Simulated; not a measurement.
A 6-atom cell of MoSeS (P-6m2) from a materials database, relaxed with r2SCAN+rVV10, was run under altered settings. All numbers are computed, without spin polarisation but where a row says otherwise.

```xyz
6
Lattice="12.7664 0.0000 0.0000 0.0000 1.6183 2.8030 0.0000 -1.6183 2.8030" Properties=species:S:1:pos:R:3 pbc="T T T"
Mo    0.0000    0.0000    3.4258
Mo    6.3832    0.0000    1.5571
Se    8.0644    0.0000    3.4258
Se    4.7020    0.0000    3.4258
S     1.5362    0.0000    1.5571
S    11.2302    0.0000    1.5571
```

The base run's other keys:
```yaml
kpoints:
  mp_grid: { grid: [2, 6, 6] }
hamiltonian:
  xc: pbe
scf:
  occupations: { method: fixed }
  n_extra_bands: 5
```

It takes 8 iterations with 2299 plane waves at 420 eV and 14 k points, and leaves a mean stress of +2.52 GPa. The gap over this mesh is 0.598 eV. It ran on 4 threads of Arm Neoverse N1 (shared host).

Outcomes, with energy and stress as changes against the base:
```csv
setting,outcome,ΔF (meV/atom),Δ mean stress (GPa),gap on the mesh (eV),iterations,wall time
scf.mixing.preconditioner: resta,converged,0.0,0.00,0.598,8,3.5 s
hamiltonian.dispersion: d3bj,converged,-439,-3.71,0.598,8,3.5 s
"kpoints.mp_grid.grid: [5, 5, 5]",converged,-0.1,+0.01,0.941,9,4.3 s
basis.ecutrho_ratio: 12,converged,0.0,0.00,0.598,8,4.1 s
scf.mixing.ndim: 30,converged,0.0,0.00,0.598,8,3.5 s
scf.occupations: cold 0.5,"converged, warned",+11.4,-0.15,0.695,28,7.9 s
basis.ecutwfc: 200,"converged, warned",+2277,-1.92,0.555,10,1.9 s
accuracy: high,converged,0.0,0.00,0.598,12,4.5 s
scf.occupations: methfessel_paxton 0.5,converged,+2.0,-0.11,0.545,9,3.5 s
scf.occupations: methfessel_paxton 0.001,converged,0.0,0.00,0.598,9,3.8 s
basis.ecutwfc: 500,converged,-0.5,0.00,0.598,9,4.5 s
scf.max_iter: 5,not converged,–,–,–,5,3.4 s
```
A dash marks a value that wasn't obtained or can't be compared. Stress is positive in compression. The base took 3.5 s.

- hamiltonian.dispersion: d3bj. The free energy moves by -439 meV an atom, the mean stress by -3.71 GPa and the gap on the mesh by 0.000 eV (to 0.598). A pairwise correction adds to energy, forces and stress and leaves the bands alone.
- kpoints.mp_grid.grid: [5, 5, 5]. The free energy moves by -0.1 meV an atom, the mean stress by +0.01 GPa and the gap on the mesh by +0.343 eV (to 0.941). The gap changes mostly because other points are sampled; a mesh that misses a band edge overestimates it. The mesh is too coarse.
- scf.occupations: cold 0.5. The free energy moves by +11.4 meV an atom, the mean stress by -0.15 GPa (single components by up to 0.7) and the gap on the mesh by +0.097 eV (to 0.695). The term −TS is +35 meV an atom, of a sign that arises since this scheme's broadening is partly negative. A width of 0.5 eV moves electrons across a gap of 0.60 eV: this is no longer the ground state. Warned: rising crossing taken.
- basis.ecutwfc: 200. 749 plane waves in place of 2299. The free energy moves by +2277 meV an atom, the mean stress by -1.92 GPa and the gap on the mesh by -0.043 eV (to 0.555). The basis is too small: these are errors of the cutoff. Warned: cutoff below recommended.
- scf.max_iter: 5. No converged result was reached. It stopped after 5 iterations; the base needs 8. Nothing that it printed is a property of the solid. Error: did not converge after 5 iterations: dr2 = 1.68e-5 (threshold 1.00e-7), under the density mixer `msr1`, which `scf.mixing.algorithm: auto` chose by the deck's other keys (type `scf.mixing.algorithm: msr1` to keep it) […]

Within 1 meV an atom, 0.1 GPa and 0.005 eV of the base stay: scf.mixing.preconditioner: resta; basis.ecutrho_ratio: 12; scf.mixing.ndim: 30; accuracy: high; scf.occupations: methfessel_paxton 0.001; basis.ecutwfc: 500.

The runs are scalar-relativistic, without spin-orbit coupling.
